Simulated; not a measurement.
# LuN (Fm-3m): settings compared

Aim: see how the results for LuN move with the level of theory and the settings. Levels: BLYP+D4, PBE. Tasks: relaxation of cell and atoms, single point.

Everything below comes from runs of the program. Logs are shortened: lines on timing, memory, paths and dates and some standing lists are left out, and cuts for length are marked.

## (1) The structure

The structure is cubic, space group Fm-3m (No. 225). The conventional cell has a = 4.766 Å, b = 4.766 Å, c = 4.766 Å, α = 90.00°, β = 90.00°, γ = 90.00°. Lu (site symmetry m-3m) has 6 N at 2.38 Å as nearest neighbours. N (site symmetry m-3m) has 6 Lu at 2.38 Å as nearest neighbours.

## (2) Relaxation of cell and atoms, BLYP+D4

The input, input.yaml:

```yaml
crystal:
  lattice:
    - [0.0, 2.383, 2.383]
    - [2.383, 0.0, 2.383]
    - [2.383, 2.383, 0.0]
  atoms:
    - { symbol: Lu, position: [0.0, 0.0, 0.0] }
    - { symbol: "N", position: [0.5, 0.5, 0.5] }
hamiltonian:
  xc: blyp
  pseudopotentials: { kind: paw }
  dispersion: d4
kpoints:
  mp_grid: { grid: [10, 10, 10] }
scf:
  occupations: { method: fermi_dirac, width: 0.05 }
output:
  forces: true
  stress: true
  eigenvalues: true
relax:
  f_tol: 0.01
  max_steps: 40
  cell: { stress_tol: 0.05 }
```

Potentials or basis: built-in PAW.

The run is started by

```console
dft run input.yaml --threads 2 --pin off --max-ram 5632MiB --backend cpu --events-out ev --progress --plain --runs-dir out
```

Output:

```text
Warning: RAYON_NUM_THREADS=2 ignored (pool sized by the plan → 2); use --threads N
Engine: dft, aarch64-unknown-linux-gnu
Pseudopotentials: kind: paw
Pseudopotential: Lu, paw, valence charge 25, recommended cutoff 420 eV (normal), Lu.paw
Pseudopotential: N, paw, valence charge 5, recommended cutoff 420 eV (normal), N.paw
Functional definition: BLYP
  parameter beta = 0.0042
  parameter a = 0.04918
  parameter b = 0.132
  parameter c = 0.2533
  parameter d = 0.349
  exchange = b88_x(beta = beta)
  correlation = lyp_c(a = a, b = b, c = c, d = d)
Crystal: 2 atoms, lattice volume = 27.065 Å³
Basis set: ecut = 420 eV, 531 PW (Γ), exchange–correlation on 48×48×48 points (8 copies of the dense FFT grid, shifted against one another)
Bands: 19, of which v1, the nominal top of the filled ones, is band 15 counted from 1 (14 counted from 0)
Symmetry: 48 space group operations
Space group: Fm-3m (ITA 225), of the structure as read, at distance tolerance 3.0e-5 Å
k-points: 47 of 1000
Non-local potential: Lu, projectors of the file, l = 0: 3, l = 1: 2, l = 2: 2, l = 3: 3
Non-local potential: N, projectors of the file, l = 0: 2, l = 1: 2, l = 2: 1
PAW form: soft (Blöchl's): semilocal exchange-correlation on the pseudo side does not see the compensation charge
PAW frozen core: Lu, regenerated for the run's functional, and the local potential with it (the file was generated under x = pbe(κ = 0.804, μ = 0.2195149727645171), c = pbe(β = 0.06672455060314922))
PAW frozen core: N, regenerated for the run's functional, and the local potential with it (the file was generated under x = pbe(κ = 0.804, μ = 0.2195149727645171), c = pbe(β = 0.06672455060314922))
PAW one-centre angular grid: Lu, 590 points (default); XC on 64 Gauss nodes
PAW one-centre angular grid: N, 110 points (default); XC on 64 Gauss nodes
Initial density: superposition of atomic densities (neutral atoms: chi_scale 0, normalization atom), corrected by the library's trained network
Initial wavefunctions: pseudopotential atomic-orbital guess
Functional: x = b88, c = lyp
SCF iter   1: F=—  HF=-15146.010665 eV  |F-HF|=—  |Δ(HF+E_count)|=         —  Δρ=2.53e-2  dr2=1.86e-1  ethr=1.77e-3  ⟨swp⟩=5.2  Hψ=5078  notcnv=0
preconditioner: auto → none  [insulator: Δε(μ)=0.371 eV  Ē_g=14.427 eV  σ=0.050 eV  W_gap=0.95  n_scr=14 (ndim 8)  ℏωp=37.8 eV  f_vac=0.000  D(μ)=0.01/eV (n_scr^D=0)  ε∞_Penn≈7.9]
SCF iter   2: F=—  HF=-15145.967292 eV  |F-HF|=—  |Δ(HF+E_count)|=   4.34e-2  Δρ=3.16e-3  dr2=2.78e-3  ethr=6.19e-4  ⟨swp⟩=3.0  Hψ=2251  notcnv=0
SCF iter   3: F=—  HF=-15145.966984 eV  |F-HF|=—  |Δ(HF+E_count)|=   3.09e-4  Δρ=1.59e-3  dr2=4.38e-4  ethr=9.27e-6  ⟨swp⟩=3.0  Hψ=2149  notcnv=0
SCF iter   4: F=—  HF=-15145.966592 eV  |F-HF|=—  |Δ(HF+E_count)|=   3.92e-4  Δρ=6.90e-4  dr2=9.41e-5  ethr=1.46e-6  ⟨swp⟩=3.0  Hψ=2013  notcnv=0
SCF iter   5: F=—  HF=-15145.966675 eV  |F-HF|=—  |Δ(HF+E_count)|=   8.38e-5  Δρ=1.04e-4  dr2=2.37e-6  ethr=3.14e-7  ⟨swp⟩=2.0  Hψ=1755  notcnv=0
SCF iter   6: F=-15145.966675 eV  HF=-15145.966675 eV  |F-HF|=4.55e-8  |Δ(HF+E_count)|=   3.06e-7  Δρ=1.56e-5  dr2=2.14e-8  ethr=3.33e-10  ⟨swp⟩=7.8  Hψ=6818  notcnv=0
SCF 1 converged in 6 iterations: F = -15145.966675 eV  dr2 = 2.14e-8
relax step   1: F+E_penalty+E_count = -15145.96667521 eV  Δ(F+E_penalty+E_count) = +0.000e0 eV  max|allowed force component| = 4.102e-29 eV/Å  Δτ_max = 0.0000 Å  P = -2.174 GPa  Ω = 27.065 Å³  (6 SCF iters, dr2 threshold 1.00e-7 eV, accepted)
Crystal: 2 atoms, lattice volume = 26.500 Å³
Initial density: handed on by an earlier stage of this run
Initial wavefunctions: those handed on with the density
iter 1 solved again at ethr=7.27e-6 eV; its pass at ethr=3.10e-3 eV (dr2=2.18e-3 eV) is discarded
SCF iter   1: F=—  HF=-15145.969965 eV  |F-HF|=—  |Δ(HF+E_count)|=         —  Δρ=2.94e-3  dr2=2.20e-3  ethr=7.27e-6  ⟨swp⟩=2.1  Hψ=6306  notcnv=0
preconditioner: auto → Kerker (q_TF=auto, 2.785 Å⁻¹)  [metal: Δε(μ)=0.011 eV  Ē_g=14.514 eV  σ=0.050 eV  W_gap=0.05  n_scr=14 (ndim 8)  ℏωp=38.2 eV  f_vac=0.000  D(μ)=0.06/eV (n_scr^D=0)]
SCF iter   2: F=—  HF=-15145.969490 eV  |F-HF|=—  |Δ(HF+E_count)|=   4.75e-4  Δρ=6.51e-4  dr2=9.88e-5  ethr=7.27e-6  ⟨swp⟩=2.0  Hψ=1387  notcnv=0
SCF iter   3: F=—  HF=-15145.969460 eV  |F-HF|=—  |Δ(HF+E_count)|=   3.01e-5  Δρ=5.31e-4  dr2=4.50e-5  ethr=3.29e-7  ⟨swp⟩=3.2  Hψ=1901  notcnv=0
[... 30 lines left out ...]
Crystal: 2 atoms, lattice volume = 26.719 Å³
iter 1 solved again at ethr=2.95e-9 eV; its pass at ethr=3.10e-3 eV (dr2=8.86e-7 eV) is discarded
SCF iter   1: F=—  HF=-15145.968996 eV  |F-HF|=—  |Δ(HF+E_count)|=         —  Δρ=5.22e-5  dr2=6.88e-7  ethr=2.95e-9  ⟨swp⟩=3.0  Hψ=5847  notcnv=0
preconditioner: auto → Kerker (q_TF=auto, 2.781 Å⁻¹)  [metal: Δε(μ)=0.013 eV  Ē_g=14.499 eV  σ=0.050 eV  W_gap=0.06  n_scr=14 (ndim 8)  ℏωp=38.0 eV  f_vac=0.000  D(μ)=0.06/eV (n_scr^D=0)]
SCF iter   2: F=—  HF=-15145.968995 eV  |F-HF|=—  |Δ(HF+E_count)|=   1.27e-6  Δρ=1.16e-5  dr2=3.17e-8  ethr=2.29e-9  ⟨swp⟩=2.0  Hψ=1407  notcnv=0
SCF iter   3: F=—  HF=-15145.968995 eV  |F-HF|=—  |Δ(HF+E_count)|=   9.48e-9  Δρ=9.39e-6  dr2=1.42e-8  ethr=3.74e-11  ⟨swp⟩=6.5  Hψ=4738  notcnv=0
SCF iter   4: F=-15145.968995 eV  HF=-15145.968995 eV  |F-HF|=3.53e-10  |Δ(HF+E_count)|=   4.12e-9  Δρ=5.48e-6  dr2=7.71e-9  ethr=3.74e-11  ⟨swp⟩=5.7  Hψ=4089  notcnv=0
SCF 5 converged in 4 iterations: F = -15145.968995 eV  dr2 = 7.71e-9
relax step   5: F+E_penalty+E_count = -15145.96899465 eV  Δ(F+E_penalty+E_count) = -2.962e-5 eV  max|allowed force component| = 2.708e-29 eV/Å  Δτ_max = 0.0000 Å  P = -0.001 GPa  Ω = 26.719 Å³  energy of the carried Pulay correction = +2.748e-5 eV  (4 SCF iters, dr2 threshold 1.12e-8 eV, accepted)
iter 1 solved again at ethr=6.13e-9 eV; its pass at ethr=3.10e-3 eV (dr2=1.84e-6 eV) is discarded
SCF iter   1: F=—  HF=-15145.968993 eV  |F-HF|=—  |Δ(HF+E_count)|=         —  Δρ=5.58e-6  dr2=7.43e-9  ethr=6.13e-9  ⟨swp⟩=6.3  Hψ=9781  notcnv=0
preconditioner: auto → Kerker (q_TF=auto, 2.781 Å⁻¹)  [metal: Δε(μ)=0.012 eV  Ē_g=14.499 eV  σ=0.050 eV  W_gap=0.06  n_scr=14 (ndim 8)  ℏωp=38.0 eV  f_vac=0.000  D(μ)=0.06/eV (n_scr^D=0)]
SCF iter   2: F=—  HF=-15145.968995 eV  |F-HF|=—  |Δ(HF+E_count)|=   1.30e-6  Δρ=4.02e-6  dr2=4.81e-9  ethr=2.48e-11  ⟨swp⟩=3.2  Hψ=2286  notcnv=0
SCF iter   3: F=—  HF=-15145.968995 eV  |F-HF|=—  |Δ(HF+E_count)|=  1.80e-10  Δρ=2.20e-6  dr2=1.30e-9  ethr=1.60e-11  ⟨swp⟩=2.3  Hψ=1295  notcnv=0
SCF iter   4: F=—  HF=-15145.968995 eV  |F-HF|=—  |Δ(HF+E_count)|=  8.37e-11  Δρ=8.46e-7  dr2=7.40e-11  ethr=4.34e-12  ⟨swp⟩=2.2  Hψ=1588  notcnv=0
SCF iter   5: F=—  HF=-15145.968995 eV  |F-HF|=—  |Δ(HF+E_count)|=  4.55e-11  Δρ=7.33e-7  dr2=6.53e-11  ethr=1.00e-12  ⟨swp⟩=9.5  Hψ=6503  notcnv=0
SCF iter   6: F=—  HF=-15145.968995 eV  |F-HF|=—  |Δ(HF+E_count)|=  3.64e-11  Δρ=3.34e-7  dr2=1.31e-11  ethr=1.00e-12  ⟨swp⟩=6.4  Hψ=5918  notcnv=0
SCF iter   7: F=-15145.968995 eV  HF=-15145.968995 eV  |F-HF|=3.64e-12  |Δ(HF+E_count)|=  1.09e-11  Δρ=8.13e-8  dr2=7.42e-13  ethr=1.00e-12  ⟨swp⟩=7.1  Hψ=5112  notcnv=0
SCF 6 converged in 7 iterations: F = -15145.968995 eV  dr2 = 7.42e-13
relax step   6: F+E_penalty+E_count = -15145.96899466 eV  Δ(F+E_penalty+E_count) = -9.059e-10 eV  max|allowed force component| = 2.557e-29 eV/Å  Δτ_max = 0.0000 Å  P = -0.002 GPa  Ω = 26.719 Å³  stress off target by 2.03e-3 GPa  SCF on the basis re-selected at this cell (its energy is not comparable with the rows above)  (7 SCF iters)
basis re-selected at this cell: Δ(F+E_penalty+E_count) = -9.059e-10 eV, ΔP = -0.001 GPa vs the last step (what re-selecting the basis moved, of the pressure what is left beyond the Pulay correction that the steps carried, after the strain that the cell walked since its last selection, with what the two solves' SCF thresholds leave and, on support functions, any second-order correction that the steps lacked; it is no measure of the basis error at this ecutwfc). This SCF's stress stands 2.03e-3 GPa from its target on what of the cell is left free (relax.cell.stress_tol is 5.00e-2 GPa) and its largest allowed force component is 2.56e-29 eV/Å (relax.f_tol is 1.00e-2 eV/Å): within both
SCF converged after 7 iterations
Free energy (F): -15145.968995 eV
Harris-Foulkes:  -15145.968995 eV  (|F-HF|=3.64e-12)
Internal energy: -15145.968501 eV  (E = F + TS)
E sigma→0 (E₀):  -15145.968748 eV
Entropy (-TS):   -0.000494 eV (-0.247 meV/atom)
Fermi energy:    17.383185 eV
--- Per-component energies (eV) ---
  E_band       = 170.525776
  E_kinetic    = 554.660060
  E_local      = -6143.072651  (includes V_loc(G=0)·N_el)
  E_nonlocal   = 617.324085
  E_hartree    = 2569.237678
  E_xc         = -277.875664
  E_vxc        = -333.648709  (∫ρ·V_xc dr)
  E_paw        = -7530.594480  (= ΣΔE_a)
  E_vpaw       = 336.787460  (= ΣTr[D̂ρ^β])
  E_aug_tail   = 0.000163  (compensation charges beyond the density's cutoff)
  E_ewald      = -4934.644006
  E_disp       = -1.041039  (pairwise vdW)
  E_core_change = 0.037352  (= ΣΔE_core)
  E_smearing   = -0.000494  (= −TS)
  E_closure    = 0.000000  (closes the sum)
  Σ components = -15145.968995   (vs F -15145.968995, Δ=0.00e0)
--- Forces (eV/Å), atoms counted from 1 ---
  atom   1  Lu     0.00000000    -0.00000000    -0.00000000
  atom   2  N     -0.00000000     0.00000000     0.00000000
  max |Σ_I F_I| component: 4.56e-29 eV/Å
--- Stress (GPa, compression-positive) ---
       -0.002028      -0.000000      -0.000000
       -0.000000      -0.002028      -0.000000
       -0.000000      -0.000000      -0.002028
  P = ⅓ Tr σ = -0.0020 GPa (-0.020 kbar)
--- Band table (eV; the first three rows and the last of 47) ---
  k-point 0: bands = ["-37.3768", "-7.8363", "-7.8363", "-7.8363", "3.3871", "13.6709", "13.6709", "13.6709", "13.8549", "14.0316", "14.0316", "14.0316", "17.3768", "17.3768", "17.3768", "20.5471", "20.5471", "20.5471", "21.0645"]
  k-point 1: bands = ["-37.3722", "-7.9251", "-7.8434", "-7.8434", "3.5695", "13.6332", "13.6820", "13.6820", "13.8611", "14.0198", "14.0198", "14.0320", "16.6533", "16.9845", "16.9845", "20.6552", "20.8314", "20.8314", "21.7556"]
  k-point 2: bands = ["-37.3602", "-8.1483", "-7.8617", "-7.8617", "4.0530", "13.4910", "13.7188", "13.7188", "13.8785", "13.9916", "13.9916", "14.0330", "15.3850", "16.1882", "16.1882", "20.9313", "21.5735", "21.5735", "23.1330"]
  k-point 46: bands = ["-37.3129", "-8.3760", "-8.2477", "-8.1371", "4.6549", "13.6196", "13.8452", "13.9089", "13.9670", "13.9718", "13.9842", "14.0180", "15.0395", "15.0920", "15.3582", "20.5410", "22.7125", "25.3790", "25.9847"]
--- Relaxed structure (4 steps of the walk, 4 accepted, 2 SCFs on fresh bases) ---
  F+E_penalty+E_count = -15145.96899466 eV   max|allowed force component| = 2.557e-29 eV/Å   (the final SCF, on the basis selected at the relaxed cell)
  cell:  # Å, volume = 26.7194 Å³
    - [8.410225025096978e-34, 2.372825386779166, 2.372825386779166]
    - [2.372825386779166, -4.837742260431561e-34, 2.372825386779166]
    - [2.372825386779166, 2.372825386779166, -9.681206862501623e-34]
  atoms:
    - { symbol: Lu, position: [2.82868434970891e-34, -1.6163910569766532e-34, -1.0775940379846986e-34] }
    - { symbol: N, position: [0.5000000000000001, 0.5000000000000001, 0.5000000000000001] }
```

It took 8.5 s on 2 threads of Arm Neoverse V1, shared host; peak memory 0.32 GiB.

What came out:

```
Free energy                            : -15145.9690 eV
Relaxed volume                         : 13.36 Å³/atom
Relaxed cell                           : a = 3.356 Å, b = 3.356 Å, c = 3.356 Å, α = 60.00°, β = 60.00°, γ = 60.00°
Space group after relaxing (to 0.05 Å) : Fm-3m (No. 225)
Energy gained by relaxing              : 1.2 meV/atom
Ionic steps                            : 6
Pressure after relaxing                : 0.0 GPa
Band gap on the k mesh                 : 0.01 eV, indirect (least direct gap 0.65 eV)
```

The path:
| step | energy change (eV) | largest force (eV/Å) | volume (Å³) |
| --- | --- | --- | --- |
| 1 | 0.0000 | 0.0000 | 27.06 |
| 2 | -0.0028 | 0.0000 | 26.50 |
| 3 | -0.0032 | 0.0000 | 26.73 |
| 4 | -0.0023 | 0.0000 | 26.73 |
| 5 | -0.0023 | 0.0000 | 26.72 |
| 6 | -0.0023 | 0.0000 | 26.72 |

Final structure:
```cif
data_structure
_symmetry_space_group_name_H-M 'P 1'
_symmetry_Int_Tables_number 1
_cell_length_a 3.3557
_cell_length_b 3.3557
_cell_length_c 3.3557
_cell_angle_alpha 60.000
_cell_angle_beta 60.000
_cell_angle_gamma 60.000
_cell_volume 26.72
loop_
_atom_site_label
_atom_site_type_symbol
_atom_site_fract_x
_atom_site_fract_y
_atom_site_fract_z
_atom_site_occupancy
Lu1 Lu 0.00000 0.00000 0.00000 1
N1 N 0.50000 0.50000 0.50000 1
```

Caveat: the plane-wave basis is chosen anew once the cell has moved, so the energies of steps on either side of that aren't comparable; the pressure holds a Pulay correction of +0.4 GPa for the finite cutoff; spin-orbit coupling is left out, which moves the levels of the heavy elements; the PAW data sets come from PBE, with cores solved anew for the run's functional, which leaves a small shift of forces and pressure. A k mesh can miss the band edges.

(Part 1 of 2 ends here.)
